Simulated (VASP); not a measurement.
## GeSe: single point with PBE+D3(BJ)

The system is GeSe, a slab with vacuum.

```
CELL_PARAMETERS angstrom
3.87654 0.00000 0.00000
0.00000 4.43010 0.00000
0.00000 0.00000 31.55786
ATOMIC_POSITIONS crystal
Ge 0.25000 0.38584 0.45597
Ge 0.75000 0.88584 0.54403
Se 0.75000 0.99797 0.46366
Se 0.25000 0.49797 0.53634
```

```json
{"Program": "VASP 6.6.1", "Task": "single point", "Functional": "PBE", "Dispersion": "D3(BJ)", "Potentials or basis": "VASP PAW PBE potentials, release 64 (Ge_d, Se)", "Cutoff": "520 eV", "k mesh": "8 × 6 × 1", "Occupations": "gaussian, width 0.02 eV", "Spin": "no spin polarisation"}
```

| Property | Result |
| --- | --- |
| Largest force | 0.317 eV/Å |
| Band gap on the k mesh | 1.29 eV, direct |
| Dispersion energy per atom | -0.233 eV |

Forces on the atoms (eV/Å):
```
Ge   0.000  0.072  0.308
Ge   0.000  0.072 -0.308
Se   0.000 -0.072  0.062
Se   0.000 -0.072 -0.062
```

Levels at points of the mesh, in eV from the valence-band top:
| k point | band 18 | band 19 | band 20 | band 21 | band 22 | band 23 |
| --- | --- | --- | --- | --- | --- | --- |
| (0.00, 0.00, 0.00) | -1.53 | -1.43 | 0.00 | 1.29 | 2.83 | 3.29 |
| (0.50, 0.00, 0.00) | -1.89 | -1.09 | -1.09 | 1.69 | 1.69 | 2.38 |
| (0.00, 0.50, 0.00) | -1.75 | -0.38 | -0.38 | 1.89 | 1.89 | 3.04 |
| (0.50, 0.50, 0.00) | -3.43 | -1.39 | -1.39 | 3.10 | 3.10 | 4.98 |

It took 5.3 min on 1 thread of Intel(R) Xeon(R) 6975P-C (Granite Rapids), on a shared host, peak memory 0.73 GiB.
